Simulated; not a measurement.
# InGaN2 (P3m1): further runs

One crystal, InGaN2, is run at these levels: PBEsol; tasks: single point.

Everything below comes from runs of the program. Logs are shortened: lines on timing, memory, paths and dates and some standing lists are left out, and cuts for length are marked.

**1. The structure**

It takes space group P3m1 (No. 156, trigonal). The conventional cell has a = 3.399 Å, b = 3.399 Å, c = 5.552 Å, α = 90.00°, β = 90.00°, γ = 120.00°. Around In (site symmetry 3m) lie 4 N at 2.13 to 2.20 Å. Around Ga (site symmetry 3m) lie 4 N at 1.94 to 2.05 Å. N (site symmetry 3m) is surrounded by 3 Ga at 2.05 Å and 1 In at 2.20 Å. N (site symmetry 3m) is surrounded by 1 Ga at 1.94 Å and 3 In at 2.13 Å.

The cell comes from a database or a generator and needn't be the stable form of this composition.

**2. Single point, PBEsol, 13.06 Å³/atom (volume scaled by 0.94)**

Input file input.yaml:

```yaml
crystal:
  lattice:
    - [3.3298955055, 0.0, 0.0]
    - [-1.6649477528, 2.8837740998, 0.0]
    - [0.0, 0.0, 5.4382829758]
  atoms:
    - { symbol: In, position: [0.0, 0.0, 0.998402] }
    - { symbol: Ga, position: [0.6666666667, 0.3333333333, 0.495356] }
    - { symbol: "N", position: [0.0, 0.0, 0.602224] }
    - { symbol: "N", position: [0.6666666667, 0.3333333333, 0.145617] }
kpoints:
  mp_grid: { grid: [9, 9, 5] }
scf:
  occupations: { method: fermi_dirac, width: 0.05 }
hamiltonian:
  xc: pbesol
  pseudopotentials: { kind: all_electron, lapw: { basis_error: 0.001 } }
output:
  forces: true
  stress: true
  eigenvalues: true
```

Potentials or basis: all-electron LAPW, scalar-relativistic.

Launch:

```bash
$ dft run input.yaml --threads 2 --pin off --max-ram 8192MiB --backend cpu --events-out ev --progress --plain --runs-dir out
```

The log of the run:

```text
Warning: RAYON_NUM_THREADS=2 ignored (pool sized by the plan → 2); use --threads N
LAPW: plane waves up to 10.809 Å⁻¹, error target 1.0e-3 eV per atom; small_component_spin mean_spin; N in spheres of 0.832 Å, 7 of its electrons in bands, Dirac shells []; Ga in spheres of 1.070 Å, 21 of its electrons in bands, Dirac shells []; In in spheres of 1.105 Å, 37 of its electrons in bands, Dirac shells [] (how accurate: hamiltonian.pseudopotentials.lapw.basis_error, Limitations)
Engine: dft, aarch64-unknown-linux-gnu
Pseudopotentials: kind: all_electron
Pseudopotential: In, LAPW, valence charge 37, lapw/all_electron/scalar/gaussian/In, Koelling and Harmon's equation, gaussian nucleus
Pseudopotential: Ga, LAPW, valence charge 21, lapw/all_electron/scalar/gaussian/Ga, Koelling and Harmon's equation, gaussian nucleus
Pseudopotential: N, LAPW, valence charge 7, lapw/all_electron/scalar/gaussian/N, Koelling and Harmon's equation, gaussian nucleus
Functional definition: PBEsol
  exchange = pbesol_x
  correlation = pbesol_c
Crystal: 4 atoms, lattice volume = 52.222 Å³
Basis set: ecut = 445.14022405275847 eV, 1099 PW (Γ), exchange–correlation at level 2
Bands: 44, of which v1, the nominal top of the filled ones, is band 36 counted from 1 (35 counted from 0)
Symmetry: 6 space group operations
Space group: P3m1 (ITA 156), of the structure as read, at distance tolerance 3.7e-5 Å
k-points: 50 of 405 (time reversal used)
Non-local potential: In, projectors of the file, none
Non-local potential: Ga, projectors of the file, none
Non-local potential: N, projectors of the file, none
Initial density: superposition of atomic densities (chi_scale 0.1, normalization cell, long waves kept (reshape's long-wave potential 0.14 eV rms))
Initial wavefunctions: plane waves of lowest kinetic energy (no species holds an atomic orbital)
Functional: x = pbesol(κ = 0.804, μ = 0.12345679012345678), c = pbesol(β = 0.046)
iter 1 solved again at ethr=1.66e-2 eV; its pass at ethr=1.00e-1 eV (dr2=1.20e1 eV) is discarded
SCF iter   1: F=—  HF=-215807.849665 eV  |F-HF|=—  |Δ(HF+E_count)|=         —  Δρ=1.29e-1  dr2=1.20e1  ethr=1.66e-2  ⟨swp⟩=2.0  Hψ=13418  notcnv=0
preconditioner: auto → Resta (q_TF=auto, 2.878 Å⁻¹)  ε∞=4.1  [insulator: Δε(μ)=2.179 eV  Ē_g=17.592 eV  σ=0.050 eV  W_gap=1.00  n_scr=22 (ndim 8)  ℏωp=30.8 eV  f_vac=0.022  D(μ)=0.00/eV (n_scr^D=0)  ε∞_Penn≈4.1]
iter 2 solved again at ethr=4.54e-4 eV; its pass at ethr=1.66e-2 eV (dr2=3.27e-1 eV) is discarded
SCF iter   2: F=—  HF=-215803.861976 eV  |F-HF|=—  |Δ(HF+E_count)|=    3.99e0  Δρ=2.87e-2  dr2=3.26e-1  ethr=4.54e-4  ⟨swp⟩=2.0  Hψ=11021  notcnv=0
SCF iter   3: F=—  HF=-215803.749481 eV  |F-HF|=—  |Δ(HF+E_count)|=         —  Δρ=2.20e-2  dr2=3.34e-1  ethr=4.53e-4  ⟨swp⟩=2.4  Hψ=6644  notcnv=0
the basis was enlarged: its passes take 376.8 KiB over the memory plan, 2 of 2 planned eigensolver slots
SCF iter   4: F=—  HF=-215803.733849 eV  |F-HF|=—  |Δ(HF+E_count)|=   1.56e-2  Δρ=5.82e-3  dr2=2.02e-2  ethr=4.53e-4  ⟨swp⟩=2.5  Hψ=6397  notcnv=0
SCF iter   5: F=—  HF=-215803.675826 eV  |F-HF|=—  |Δ(HF+E_count)|=   5.80e-2  Δρ=2.35e-3  dr2=2.64e-3  ethr=2.81e-5  ⟨swp⟩=3.0  Hψ=6766  notcnv=0
SCF iter   6: F=—  HF=-215803.676191 eV  |F-HF|=—  |Δ(HF+E_count)|=   3.64e-4  Δρ=9.63e-4  dr2=4.90e-4  ethr=3.66e-6  ⟨swp⟩=2.6  Hψ=6274  notcnv=0
SCF iter   7: F=—  HF=-215803.676062 eV  |F-HF|=—  |Δ(HF+E_count)|=   1.28e-4  Δρ=4.05e-4  dr2=1.13e-4  ethr=6.80e-7  ⟨swp⟩=2.5  Hψ=6258  notcnv=0
SCF iter   8: F=—  HF=-215803.676140 eV  |F-HF|=—  |Δ(HF+E_count)|=   7.73e-5  Δρ=2.16e-4  dr2=3.22e-5  ethr=1.57e-7  ⟨swp⟩=3.0  Hψ=6381  notcnv=0
SCF iter   9: F=—  HF=-215803.676138 eV  |F-HF|=—  |Δ(HF+E_count)|=   1.45e-6  Δρ=7.80e-5  dr2=2.86e-6  ethr=4.48e-8  ⟨swp⟩=3.0  Hψ=6409  notcnv=0
SCF iter  10: F=—  HF=-215803.676138 eV  |F-HF|=—  |Δ(HF+E_count)|=   2.95e-7  Δρ=2.29e-5  dr2=2.51e-7  ethr=3.97e-9  ⟨swp⟩=3.0  Hψ=6399  notcnv=0
SCF iter  11: F=-215803.676138 eV  HF=-215803.676138 eV  |F-HF|=8.99e-9  |Δ(HF+E_count)|=   1.27e-7  Δρ=1.16e-5  dr2=5.54e-8  ethr=3.49e-10  ⟨swp⟩=3.0  Hψ=6310  notcnv=0
SCF 1 converged in 11 iterations: F = -215803.676138 eV  dr2 = 5.54e-8
SCF converged after 11 iterations
Free energy (F): -215803.676138 eV
Harris-Foulkes:  -215803.676138 eV  (|F-HF|=8.99e-9)
Internal energy: -215803.676078 eV  (E = F + TS)
E sigma→0 (E₀):  -215803.676108 eV
Entropy (-TS):   -0.000060 eV (-0.015 meV/atom)
Fermi energy:    12.746942 eV
--- Per-component energies (eV) ---
  E_band       = -10576.858197
  E_kinetic    = 224755.832732
  E_xc         = -6665.099036
  E_electrostatic = -433894.409775  (all electrons and nuclei)
  E_smearing   = -0.000060  (= −TS)
  E_closure    = 0.000000  (closes the sum)
  E_atoms      = -215779.285915  (free atoms, spherical and without spin; not in F)
  Σ components = -215803.676138   (vs F -215803.676138, Δ=0.00e0)
  Basis errors (estimates in eV, not in F): energy 4.7e-4 per atom: plane waves 4.2e-4 (2.6e-4 summed), levels above the bands 2.1e-98, relativity 2.4e-8, radial functions 4.3e-5, core shells 1.1e-7; eigenvalues (radial functions only) 1.6e-5; not estimated: angular momenta, meshes, grids; target (lapw.basis_error) 1.0e-3; muffin-tin radii N 0.832 Å, Ga 1.070 Å, In 1.105 Å
--- Forces (eV/Å), atoms counted from 1 ---
  atom   1  In     0.00000000    -0.00000000    -0.19962226
  atom   2  Ga     0.00000000     0.00000000     0.20948542
  atom   3  N      0.00000000    -0.00000000    -0.01749597
  atom   4  N     -0.00000000     0.00000000     0.00760353
  max |Σ_I F_I| component: 2.93e-5 eV/Å
--- Stress (GPa, compression-positive) ---
        4.002298      -0.000000       0.000000
       -0.000000       4.002298       0.000000
        0.000000       0.000000       5.091876
  P = ⅓ Tr σ = 4.3655 GPa (43.655 kbar)
--- Band table (eV; the first three rows and the last of 50) ---
  k-point 0: bands = ["-629.8635", "-629.8635", "-629.8634", "-413.9307", "-413.9307", "-413.9280", "-413.9280", "-413.9276", "-361.6803", "-361.0899", "-129.5288", "-101.2147", "-80.4435", "-80.4435", "-80.4386", "-59.7733", "-59.7733", "-59.7604", "-3.0889", "-2.6613", "-1.2156", "-1.2156", "-1.1885", "-1.0566", "-1.0566", "-0.9186", "-0.9186", "-0.4938", "-0.4938", "0.8305", "5.6775", "11.2321", "11.2321", "12.1799", "12.4846", "12.4846", "12.9418", "15.8780", "20.0609", "21.6241", "21.6241", "22.9935", "23.8874", "23.8874"]
  k-point 1: bands = ["-629.8635", "-629.8635", "-629.8634", "-413.9307", "-413.9307", "-413.9280", "-413.9280", "-413.9276", "-361.6803", "-361.0899", "-129.5288", "-101.2147", "-80.4435", "-80.4435", "-80.4386", "-59.7733", "-59.7733", "-59.7604", "-3.0286", "-2.6449", "-1.2157", "-1.2157", "-1.1293", "-1.0654", "-1.0654", "-0.9086", "-0.9086", "-0.4955", "-0.4955", "0.4342", "6.3194", "11.0261", "11.3072", "11.3072", "12.4016", "12.4016", "13.9658", "15.8826", "19.7727", "21.6304", "21.6304", "22.1515", "23.6011", "23.6011"]
  k-point 2: bands = ["-629.8635", "-629.8635", "-629.8634", "-413.9307", "-413.9307", "-413.9280", "-413.9280", "-413.9276", "-361.6803", "-361.0899", "-129.5288", "-101.2147", "-80.4435", "-80.4435", "-80.4386", "-59.7733", "-59.7733", "-59.7604", "-2.9289", "-2.6114", "-1.2155", "-1.2155", "-1.0788", "-1.0788", "-0.8979", "-0.8934", "-0.8934", "-0.4985", "-0.4985", "-0.2738", "7.7382", "9.4656", "11.4614", "11.4614", "12.2345", "12.2345", "14.9888", "15.8314", "19.2017", "21.2643", "21.6678", "21.6678", "23.1765", "23.1765"]
  k-point 49: bands = ["-629.8635", "-629.8635", "-629.8634", "-413.9307", "-413.9307", "-413.9280", "-413.9280", "-413.9276", "-361.6803", "-361.0899", "-129.5287", "-101.2143", "-80.4439", "-80.4438", "-80.4385", "-59.7785", "-59.7780", "-59.7597", "-2.8541", "-2.3651", "-1.1343", "-1.1079", "-1.0935", "-1.0307", "-0.7948", "-0.6889", "-0.6125", "-0.5645", "0.8698", "1.7085", "6.3358", "6.9969", "8.0905", "9.0027", "10.5164", "11.0638", "18.1111", "18.1123", "18.2106", "19.6580", "19.9011", "21.2904", "24.1349", "24.9323"]
```

Run time: 46 s. Hardware: 2 threads of Arm Neoverse V2, shared host; peak memory 0.58 GiB.

What came out:

- Free energy: -215803.6761 eV
- Pressure: 4.4 GPa
- Largest force: 0.209 eV/Å
- Band gap on the k mesh: 0.46 eV, direct

Caveat: spin-orbit coupling is left out, which moves the levels of the heavy elements.

**3. Single point, PBEsol, 13.33 Å³/atom (volume scaled by 0.96)**

Edit input.yaml of step 2 so:

```diff
@@ -2,5 +2,5 @@
   lattice:
-    - [3.3298955055, 0.0, 0.0]
-    - [-1.6649477528, 2.8837740998, 0.0]
-    - [0.0, 0.0, 5.4382829758]
+    - [3.3533462465, 0.0, 0.0]
+    - [-1.6766731233, 2.9040830372, 0.0]
+    - [0.0, 0.0, 5.476582005]
   atoms:
```

Potentials or basis: all-electron LAPW, scalar-relativistic.

Launch:

```bash
$ dft run input.yaml --threads 2 --pin off --max-ram 8192MiB --backend cpu --events-out ev --progress --plain --runs-dir out
```

Wall time 46 s (2 threads of Arm Neoverse V2, shared host); peak memory 0.57 GiB.

Results (log left out):

| Quantity | Value |
| --- | --- |
| Free energy | -215803.6938 eV |
| Pressure | 0.8 GPa |
| Largest force | 0.138 eV/Å |
| Band gap on the k mesh | 0.37 eV, direct |

Caveat: spin-orbit coupling is left out, which moves the levels of the heavy elements.

**4. Single point, PBEsol, 13.61 Å³/atom (volume scaled by 0.98)**

Edit input.yaml of step 3 so:

```diff
@@ -2,5 +2,5 @@
   lattice:
-    - [3.3533462465, 0.0, 0.0]
-    - [-1.6766731233, 2.9040830372, 0.0]
-    - [0.0, 0.0, 5.476582005]
+    - [3.3764735032, 0.0, 0.0]
+    - [-1.6882367516, 2.924111829, 0.0]
+    - [0.0, 0.0, 5.5143527297]
   atoms:
```

Launch:

```bash
$ dft run input.yaml --threads 2 --pin off --max-ram 8192MiB --backend cpu --events-out ev --progress --plain --runs-dir out
```

Wall time 46 s (2 threads of Arm Neoverse V2, shared host); peak memory 0.58 GiB.

The run converged. Its results:

| Item | Value |
| --- | --- |
| Free energy | -215803.6882 eV |
| Pressure | -2.4 GPa |
| Largest force | 0.073 eV/Å |
| Band gap on the k mesh | 0.28 eV, direct |

Caveat: spin-orbit coupling is left out, which moves the levels of the heavy elements.

**5. Single point, PBEsol, 13.89 Å³/atom**

Edit input.yaml of step 4 so:

```diff
@@ -2,5 +2,5 @@
   lattice:
-    - [3.3764735032, 0.0, 0.0]
-    - [-1.6882367516, 2.924111829, 0.0]
-    - [0.0, 0.0, 5.5143527297]
+    - [3.3992882054, 0.0, 0.0]
+    - [-1.6996441027, 2.9438699407, 0.0]
+    - [0.0, 0.0, 5.551613]
   atoms:
```

Launch:

```bash
$ dft run input.yaml --threads 2 --pin off --max-ram 8192MiB --backend cpu --events-out ev --progress --plain --runs-dir out
```

Wall time 41 s (2 threads of Arm Neoverse V2, shared host); peak memory 0.56 GiB.

Results (log left out):

| Item | Value |
| --- | --- |
| Free energy | -215803.6619 eV |
| Pressure | -5.2 GPa |
| Largest force | 0.062 eV/Å |
| Band gap on the k mesh | 0.19 eV, direct |

Caveat: spin-orbit coupling is left out, which moves the levels of the heavy elements.

**6. Single point, PBEsol, 14.17 Å³/atom (volume scaled by 1.02)**

Edit input.yaml of step 5 so:

```diff
@@ -2,5 +2,5 @@
   lattice:
-    - [3.3992882054, 0.0, 0.0]
-    - [-1.6996441027, 2.9438699407, 0.0]
-    - [0.0, 0.0, 5.551613]
+    - [3.4218007039, 0.0, 0.0]
+    - [-1.7109003519, 2.9633663363, 0.0]
+    - [0.0, 0.0, 5.5883797205]
   atoms:
```

Potentials or basis: all-electron LAPW, scalar-relativistic.

Launch:

```bash
$ dft run input.yaml --threads 2 --pin off --max-ram 8192MiB --backend cpu --events-out ev --progress --plain --runs-dir out
```

Wall time 41 s (2 threads of Arm Neoverse V2, shared host); peak memory 0.56 GiB.

It converged, with:

- Free energy: -215803.6171 eV
- Pressure: -7.7 GPa
- Largest force: 0.080 eV/Å
- Band gap on the k mesh: 0.11 eV, direct

Caveat: spin-orbit coupling is left out, which moves the levels of the heavy elements.

**7. Single point, PBEsol, 14.44 Å³/atom (volume scaled by 1.04)**

Edit input.yaml of step 6 so:

```diff
@@ -2,5 +2,5 @@
   lattice:
-    - [3.4218007039, 0.0, 0.0]
-    - [-1.7109003519, 2.9633663363, 0.0]
-    - [0.0, 0.0, 5.5883797205]
+    - [3.4440208116, 0.0, 0.0]
+    - [-1.7220104058, 2.982609514, 0.0]
+    - [0.0, 0.0, 5.6246689173]
   atoms:
```

Launch:

```bash
$ dft run input.yaml --threads 2 --pin off --max-ram 8192MiB --backend cpu --events-out ev --progress --plain --runs-dir out
```

Wall time 40 s (2 threads of Arm Neoverse V2, shared host); peak memory 0.56 GiB.

Results (log left out):

| Item | Value |
| --- | --- |
| Free energy | -215803.5559 eV |
| Pressure | -9.9 GPa |
| Largest force | 0.109 eV/Å |
| Band gap on the k mesh | none (metal or under the smearing width) |

**8. Single point, PBEsol, 14.72 Å³/atom (volume scaled by 1.06)**

Edit input.yaml of step 7 so:

```diff
@@ -2,5 +2,5 @@
   lattice:
-    - [3.4440208116, 0.0, 0.0]
-    - [-1.7220104058, 2.982609514, 0.0]
-    - [0.0, 0.0, 5.6246689173]
+    - [3.4659578413, 0.0, 0.0]
+    - [-1.7329789207, 3.0016075391, 0.0]
+    - [0.0, 0.0, 5.6604957999]
   atoms:
```

Launch:

```bash
$ dft run input.yaml --threads 2 --pin off --max-ram 8192MiB --backend cpu --events-out ev --progress --plain --runs-dir out
```

It took 41 s on 2 threads of Arm Neoverse V2, shared host; peak memory 0.56 GiB.

Results (log left out):

```
Free energy            : -215803.4801 eV
Pressure               : -11.9 GPa
Largest force          : 0.156 eV/Å
Band gap on the k mesh : none (metal or under the smearing width)
```

**9. For comparison**

An earlier run on the cell as given: functional PBEsol; potentials or basis all-electron LAPW, scalar-relativistic; cutoff 426 eV (chosen from the basis error); basis error allowed 0.001 eV/atom; k mesh 9 × 9 × 5; occupations fermi-dirac, width 0.05 eV; no spin polarisation.

- Pressure: -5.2 GPa
- Largest force: 0.062 eV/Å
- Band gap on the k mesh: 0.19 eV, direct
- Loewdin charges: In +0.85; Ga +0.74; N -0.72, -0.79 e
